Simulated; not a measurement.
Input for the program (plane-wave DFT, PAW):

```yaml
crystal:
  lattice:
    - [2.9653428, 0.02071818, 0.0126469]
    - [0.02071818, 2.99686058, -0.00474614]
    - [0.01695005, -0.00636103, 3.94448613]
  atoms:
    - { symbol: Nb, position: [0.0, 0.0, 0.0] }
    - { symbol: Rh, position: [0.5, 0.5, 0.5] }
basis:
  ecutwfc: 420
kpoints:
  mp_grid: { grid: [12, 12, 10] }
hamiltonian:
  xc: pbe
scf:
  occupations: { method: gaussian, width: 0.1 }
output:
  forces: true
  stress: true
  eigenvalues: true
```

It can be run as
```bash
dft run input.yaml --threads 1 --pin off --backend cpu --events-out ev --progress --plain --runs-dir out  # memory cap (--max-ram) not shown
```

Method: DFT PBE, scalar-relativistic, plane waves, PAW.

Abridged output:

```
Pseudopotentials: kind: paw
Pseudopotential: Nb, paw, valence charge 13, recommended cutoff 420 eV (normal)
Pseudopotential: Rh, paw, valence charge 17, recommended cutoff 420 eV (normal)
Functional definition: PBE
Crystal: 2 atoms, lattice volume = 35.051 Å³
Basis set: ecut = 420 eV, 667 PW (Γ), exchange–correlation on 40×48×54 points (8 copies of the dense FFT grid, shifted against one another)
Bands: 19, of which v1, the nominal top of the filled ones, is band 15 counted from 1 (14 counted from 0)
Symmetry: 2 space group operations
Space group: P-1 (ITA 2), of the structure as read, at distance tolerance 3.3e-5 Å
k-points: 724 of 1440
Initial density: superposition of atomic densities (neutral atoms: chi_scale 0, normalization atom), corrected by the library's trained network
Initial wavefunctions: pseudopotential atomic-orbital guess
Functional: x = pbe(κ = 0.804, μ = 0.21951497), c = pbe(β = 0.06672455)
SCF iter   1: F=—  HF=-10955.829491 eV  |F-HF|=—  |Δ(HF+E_count)|=         —  Δρ=9.73e-3  dr2=5.18e-2  ethr=1.77e-3  ⟨swp⟩=4.2  Hψ=54594  notcnv=0
SCF iter   2: F=—  HF=-10955.826440 eV  |F-HF|=—  |Δ(HF+E_count)|=   3.05e-3  Δρ=4.33e-3  dr2=1.12e-2  ethr=1.73e-4  ⟨swp⟩=1.0  Hψ=19550  notcnv=0
SCF iter   3: F=—  HF=-10955.825585 eV  |F-HF|=—  |Δ(HF+E_count)|=   8.54e-4  Δρ=6.77e-4  dr2=2.53e-4  ethr=3.73e-5  ⟨swp⟩=1.2  Hψ=13785  notcnv=0
SCF iter   4: F=—  HF=-10955.825577 eV  |F-HF|=—  |Δ(HF+E_count)|=   8.29e-6  Δρ=9.81e-5  dr2=1.84e-6  ethr=8.45e-7  ⟨swp⟩=2.3  Hψ=17708  notcnv=0
SCF iter   5: F=—  HF=-10955.825582 eV  |F-HF|=—  |Δ(HF+E_count)|=   5.15e-6  Δρ=3.72e-5  dr2=7.27e-7  ethr=6.14e-9  ⟨swp⟩=2.0  Hψ=24147  notcnv=0
SCF iter   6: F=-10955.825582 eV  HF=-10955.825582 eV  |F-HF|=8.27e-9  |Δ(HF+E_count)|=   6.35e-8  Δρ=6.48e-6  dr2=1.44e-8  ethr=3.33e-10  ⟨swp⟩=3.3  Hψ=53232  notcnv=0
SCF 1 converged in 6 iterations: F = -10955.825582 eV  dr2 = 1.44e-8
SCF converged after 6 iterations
Free energy (F): -10955.825582 eV
Harris-Foulkes:  -10955.825582 eV  (|F-HF|=8.27e-9)
Internal energy: -10955.817395 eV  (E = F + TS)
E sigma→0 (E₀):  -10955.821489 eV
Entropy (-TS):   -0.008187 eV (-4.094 meV/atom)
Fermi energy:    17.713524 eV
--- Per-component energies (eV) ---
  E_band       = -233.595271
  E_kinetic    = 961.241446
  E_local      = -2597.916440  (includes V_loc(G=0)·N_el)
  E_nonlocal   = 472.933727
  E_hartree    = 898.378832
  E_xc         = -395.407896
  E_vxc        = -488.723612  (∫ρ·V_xc dr)
  E_paw        = -6659.629916  (= ΣΔE_a)
  E_vpaw       = -377.894170  (= ΣTr[D̂ρ^β])
  E_aug_tail   = 0.000887  (compensation charges beyond the density's cutoff)
  E_ewald      = -3635.418036
  E_smearing   = -0.008187  (= −TS)
--- Forces (eV/Å), atoms counted from 1 ---
  atom   1  Nb     0.00000000     0.00000000     0.00000000
  atom   2  Rh     0.00000000     0.00000000     0.00000000
--- Stress (GPa, compression-positive) ---
      -17.222344      -0.276567      -0.642067
       -0.276567     -18.783356       0.258787
       -0.642067       0.258787     -16.122609
  P = ⅓ Tr σ = -17.3761 GPa (-173.761 kbar)
--- Band table (eV; the first three rows and the last of 724) ---
  k-point 0: bands = ["-60.5874", "-37.4419", "-28.5063", "-28.3870", "-28.3695", "-13.4950", "-13.1317", "-13.0914", "11.1174", "13.0496", "13.4773", "15.6478", "15.8025", "16.9687", "16.9763", "18.6997", "21.0463", "21.1539", "21.3149"]
  k-point 1: bands = ["-60.5874", "-37.4420", "-28.5059", "-28.3869", "-28.3694", "-13.5004", "-13.1321", "-13.0917", "11.2483", "13.1194", "13.5305", "15.6936", "15.8420", "16.8729", "16.9847", "18.5690", "20.8578", "20.9563", "21.2841"]
  k-point 2: bands = ["-60.5874", "-37.4423", "-28.5051", "-28.3868", "-28.3693", "-13.5145", "-13.1329", "-13.0924", "11.6283", "13.3093", "13.6846", "15.8234", "15.9536", "16.5973", "17.0210", "18.1634", "20.3915", "20.4756", "20.4995"]
  k-point 723: bands = ["-60.5683", "-37.3140", "-28.4999", "-28.4947", "-28.4808", "-13.6757", "-13.6482", "-13.4067", "14.2020", "14.8030", "14.8666", "14.9268", "15.9904", "16.1057", "16.5787", "17.9908", "20.0441", "22.5906", "25.2185"]
```

The run converged.

The PBE single point behind this (2 atoms in its input) took 23 s on one thread (processor not recorded). The program was a development build.
